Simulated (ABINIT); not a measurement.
Crystal: ZrOs.

```
Os Zr
1.0
     3.26300    0.00000    0.00000
     0.00000    3.26300    0.00000
     0.00000    0.00000    3.26300
Os Zr
1 1
Direct
  0.00000 0.00000 0.00000
  0.50000 0.50000 0.50000
```

* Program: ABINIT 10.8.3 (patched build)
* Task: single point
* Functional: PBE
* Potentials or basis: JTH PAW PBE v2.0
* Cutoff: 463 eV
* k mesh: 8 × 8 × 8
* Occupations: fermi-dirac, width 0.05 eV
* Spin: no spin polarisation

On this cell: pressure 3.2 GPa; largest force zero by symmetry; band gap on the k mesh none (metal or under the smearing width).

The same run follows on a disturbed copy (atoms moved at random, drawn with an rms of 0.05 Å):

```
Os Zr
1.0
     3.26300    0.00000    0.00000
     0.00000    3.26300    0.00000
     0.00000    0.00000    3.26300
Os Zr
1 1
Direct
  0.00429 0.00288 0.99555
  0.49590 0.51690 0.50488
```

**Question.** What does the disturbed cell give?

**Answer.** The energy (extrapolated to zero smearing) moves by +7.5 meV/atom; pressure 3.5 GPa; largest force 0.491 eV/Å; band gap on the k mesh none (metal or under the smearing width).

Forces in eV/Å, atoms in the order of the input:
```
Os  -0.219  0.366  0.244
Zr   0.219 -0.366 -0.244
```

Stress tensor (GPa, compression positive):
```
 3.51 -0.09 -0.06
-0.09  3.48  0.10
-0.06  0.10  3.50
```

Run times: of two timed runs behind this (PBE single point; inputs of 2 atoms), the shorter took 13 s of wall time and the longer 80 s, on one thread of Arm Neoverse V1. Launch command: `abinit run.abi > log 2>&1`. The hosts were shared with other jobs, which can slow a run.
